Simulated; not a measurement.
Least gaps of 7 solids at two levels of theory, each on its r2SCAN cell, computed with an electronic-structure code; one solid is withheld. Hybrids mostly run on coarser meshes. The set is drawn from solids with one anion, without Pb, Bi, Tl or Hg, whose band edges agree at both levels. No spin polarisation and no zero-point or thermal motion.

```tsv
solid	r2SCAN (eV)	HSE06 (eV)	edges, r2SCAN
CeO2 (Fm-3m)	2.20	3.52	K–Γ (0.30) → L
Ba2CaMoO6 (Fm-3m)	2.50	3.46	Γ → X
ScCuO2 (P6_3/mmc)	2.57	3.67	H → M
CaSb2O6 (P-31m)	3.66	4.78	H–K (0.50) → Γ
GaBO3 (R-3c)	5.04	6.26	Γ
BaWO4 (I4_1/a)	5.25	6.34	Γ → M
```

Q: Fit a straight line y = a x + b, with x the r2SCAN gap and y the HSE06 gap.

A: n = 6, Σx = 21.220, Σy = 28.030, Σx² = 84.055, Σxy = 108.156. Then a = (nΣxy − ΣxΣy)/(nΣx² − (Σx)²) = 1.002 and b = (Σy − aΣx)/n = +1.128 eV. The standard error of a is 0.046, and the residuals are CeO2 +0.19, Ba2CaMoO6 -0.17, ScCuO2 -0.03, CaSb2O6 -0.02, GaBO3 +0.08, BaWO4 -0.05 eV.

Q: CaWO4 (I4_1/a) has an r2SCAN gap of 4.60 eV. Predict its HSE06 gap.

A: 1.002 × 4.60 + (1.128) = 5.74 eV; the run gives 5.71 eV. The miss, -0.03 eV, is within the scatter of the fitted rows (largest residual 0.19 eV).

Q: Is the correction a rigid shift, or does it grow with the gap?

A: The slope, 1.002 ± 0.046, can't be told from one, so these rows are served by a rigid shift of +1.13 eV. The row-by-row corrections run from +0.96 to +1.32 eV.

No spin-orbit coupling is included; it can move band edges with weight on the heavy atoms by tenths of an eV.

Where an edge lies off the special points, it is a point of the mesh or the k point where a search put PBE's edge or least direct gap, reused for the other functionals, whose own edges may lie a little apart.

The meshes of the hybrids are coarse, so their gaps aren't converged to the digits shown.

Timing: 38 timed runs behind this (inputs of 3 to 12 atoms) took 0.99 s to 6.6 min of wall time each (median 24 s), on 2 to 4 threads of various AMD EPYC and Arm Neoverse processors, plus one NVIDIA H100 GPU for 6 of the runs. For example: PBE band structure (7 runs), 0.99 to 23 s each on 2 to 4 threads; HSE06 single point (7 runs), 47 s to 6.6 min each on 2 to 4 threads, plus one NVIDIA H100 GPU for 5 of the runs. The times give a sense of scale, and aren't a controlled comparison. The hosts were shared, so the times are rough. The program was a development build.
